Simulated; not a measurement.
GdCo₃B₂

Method: r²SCAN, scalar-relativistic; collinear spin; PAW, 500 eV, 8×8×10 k-mesh, Gaussian smearing of 0.05 eV; PAW files: the program's generated set soft_2.

```
Gd Co B
1.0
     5.06023    0.00000    0.00000
    -2.53012    4.38229    0.00000
     0.00000    0.00000    2.92062
Gd Co B
1 3 2
Cartesian
  0.0000 0.0000 0.0000
  2.5301 0.0000 1.4603
  1.2651 2.1911 1.4603
  -1.2651 2.1911 1.4603
  0.0000 2.9215 0.0000
  2.5301 1.4608 0.0000
```

The chain of runs began from a cell as deposited in COD, expanded in volume.

The geometry is fixed. Moments are started on Gd, Co in several ways. Signs follow the order of those atoms.

The starts:
- ferromagnetic
- no spin polarisation
- ferrimagnetic in the cell, signs +---
- ferrimagnetic in the cell, signs ++--
- ferrimagnetic in the cell, signs +++-

**Question.** Which start ends lowest?

**Answer.** Lowest: ferrimagnetic in the cell, signs ++--.

```json
{"start": "ferromagnetic", "largest typed moment (μB)": "7.66", "ΔE (meV/atom)": "0.0", "gap on the mesh (eV)": "metal", "P (GPa)": "0.0", "final spin moments (μB)": "Gd 6.97; Co 0.32"}
{"start": "no spin polarisation", "largest typed moment (μB)": "0.00", "ΔE (meV/atom)": "1387.5", "gap on the mesh (eV)": "metal", "P (GPa)": "-2.5", "final spin moments (μB)": "none"}
{"start": "ferrimagnetic in the cell, signs +---", "largest typed moment (μB)": "7.00", "ΔE (meV/atom)": "-10.0", "gap on the mesh (eV)": "metal", "P (GPa)": "0.7", "final spin moments (μB)": "Gd 7.12; Co -0.46"}
{"start": "ferrimagnetic in the cell, signs ++--", "largest typed moment (μB)": "7.00", "ΔE (meV/atom)": "-12.2", "gap on the mesh (eV)": "metal", "P (GPa)": "1.0", "final spin moments (μB)": "Gd 7.08; Co 0.55, -0.60"}
{"start": "ferrimagnetic in the cell, signs +++-", "largest typed moment (μB)": "7.00", "ΔE (meV/atom)": "-9.4", "gap on the mesh (eV)": "metal", "P (GPa)": "0.7", "final spin moments (μB)": "Gd 7.02; Co 0.41, -0.72"}
```

The next distinct energy lies only 2.2 meV/atom above the lowest at one geometry; relaxing each state, or a finer mesh, could change the order.

The program noted a lower state or an instability beside: ferromagnetic; ferrimagnetic in the cell, signs +---. The lower rows of the table may be what it saw.

The row without spin polarisation prices the pairing of the open shell's electrons, not a magnetic ordering energy.

Only orders that fit these small cells were tried, so the real crystal's order may be another.

Without a U the 4f levels of Gd lie too near the Fermi level, so their share of the states there, and what hangs on it, is overstated. No spin–orbit coupling, a notable omission for heavy elements. Site moments are of spin, integrated over atomic spheres.

The open shells may stand above their lowest state.

Run times: 7 of the runs behind this (inputs of 6 atoms) took 8.8 to 40 s of wall time each (median 17 s), on 4 threads of AMD EPYC 9B45 (Zen 5). For example: r2SCAN fixed-volume relaxation, 14 s; r2SCAN single point (5 runs), 8.8 to 28 s each. Launch command: `dft run input.yaml --threads 4 --pin off --max-ram 8192MiB --backend cpu --events-out ev --progress --plain --runs-dir out`. The times give a sense of scale, and aren't a controlled comparison. The hosts were shared, so the times are rough. The program was a development build.
